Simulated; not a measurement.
## A run on CoSn2 that went wrong

Intended: CoSn2, PBEsol, plane waves and PAW. The input:

```yaml
crystal:
  lattice:
    - [-3.1825, 3.1825, 2.7285]
    - [3.1825, -3.1825, 2.7285]
    - [3.1825, 3.1825, -2.7285]
  atoms:
    - { symbol: Co, position: [0.25, 0.25, 0.0] }
    - { symbol: Co, position: [0.75, 0.75, 0.0] }
    - { symbol: Sn, position: [0.658, 0.158, 0.816] }
    - { symbol: Sn, position: [0.158, 0.342, 0.5] }
    - { symbol: Sn, position: [0.342, 0.842, 0.184] }
    - { symbol: Sn, position: [0.842, 0.658, 0.5] }
basis:
  ecutwfc: 110
kpoints:
  mp_grid: { grid: [8, 8, 8] }
hamiltonian:
  xc: pbesol
scf:
  occupations: { method: gaussian, width: 0.1 }
  max_iter: 89
output:
  forces: true
  stress: true
  eigenvalues: true
```

Command:

```bash
dft run input.yaml --threads 1 --pin off --max-ram 2560MiB --backend cpu --events-out ev --progress --plain --runs-dir out
```

From the log (HF is the Harris–Foulkes energy, dr2 the density residual in eV):

```text
Warning: basis.ecutwfc = 110 eV is below the records' recommended 420 eV, and the density's cutoff is lower with it unless basis.ecutrho_ratio is high enough to keep the records' density cutoff: compare with a run at a higher cutoff
Pseudopotential: Co, paw, valence charge 17, recommended cutoff 420 eV (normal)
Pseudopotential: Sn, paw, valence charge 14, recommended cutoff 420 eV (normal)
Crystal: 6 atoms, lattice volume = 110.540 Å³
Basis set: ecut = 110 eV, 289 PW (Γ), exchange–correlation on 40×40×40 points (8 copies of the dense FFT grid, shifted against one another)
Bands: 54, of which v1, the nominal top of the filled ones, is band 45 counted from 1 (44 counted from 0)
Symmetry: 16 space group operations
Space group: I4/mcm (ITA 140), of the structure as read, at distance tolerance 4.8e-5 Å
k-points: 59 of 512
PAW frozen core: Co, regenerated for the run's functional, and the local potential with it (the file was generated under x = pbe(κ = 0.804, μ = 0.2195), c = pbe(β = 0.0667))
PAW frozen core: Sn, regenerated for the run's functional, and the local potential with it (the file was generated under x = pbe(κ = 0.804, μ = 0.2195), c = pbe(β = 0.0667))
Initial density: superposition of atomic densities, corrected by the library's trained network
SCF iter   1: HF=-33119.086531 eV  Δρ=1.46e0  dr2=1.51e3
SCF iter   2: HF=-32744.750881 eV  Δρ=7.53e-1  dr2=3.99e2
SCF iter   3: HF=-32541.683369 eV  Δρ=2.44e-1  dr2=8.63e1
SCF iter   4: HF=-32504.120569 eV  Δρ=8.34e-2  dr2=1.10e1
   ...
SCF iter  14: HF=-32500.921591 eV  Δρ=6.17e-5  dr2=3.99e-6
SCF iter  15: HF=-32500.921591 eV  Δρ=1.26e-5  dr2=1.95e-7
SCF iter  16: F=-32500.921591 eV  HF=-32500.921591 eV  Δρ=3.85e-6  dr2=1.57e-8
SCF 1 converged in 16 iterations: F = -32500.921591 eV  dr2 = 1.57e-8
SCF converged after 16 iterations
Free energy (F): -32500.921591 eV
E sigma→0 (E₀):  -32500.911697 eV
Entropy (-TS):   -0.019788 eV (-3.298 meV/atom)
Fermi energy:    14.014135 eV
--- Forces (eV/Å), atoms counted from 1 ---
  atom   1  Co     0.00000000     0.00000000    -0.00000000
  atom   2  Co    -0.00000000     0.00000000     0.00000000
  atom   3  Sn     0.33733552     0.33733552    -0.00000000
  atom   4  Sn    -0.33733552     0.33733552     0.00000000
  atom   5  Sn    -0.33733552    -0.33733552     0.00000000
  atom   6  Sn     0.33733552    -0.33733552     0.00000000
--- Stress (GPa, compression-positive) ---
       -5.422228       0.000000      -0.000000
        0.000000      -5.422228      -0.000000
       -0.000000      -0.000000      40.678680
  P = ⅓ Tr σ = 9.9447 GPa (99.447 kbar)
```

Question: The run finished without an error. What is wrong all the same?

Answer: The fault is a cutoff far under the potentials' need. The plane waves can't represent the pseudo-wavefunctions. The cure is the recommended cutoff.

Fix (which also takes the iteration limit of the reference run):

```diff
 basis:
-  ecutwfc: 110
+  ecutwfc: 420
 scf:
-  max_iter: 89
```

With the mended input the run converges and gives a pressure of -4.09 GPa, a largest force of 0.873 eV/Å, no gap. The faulty run's energy lay 247 eV per atom higher.

The mended run took 19 s on 1 thread of Intel(R) Xeon(R) Platinum 8488C (Sapphire Rapids) (shared host), peak memory 0.57 GiB.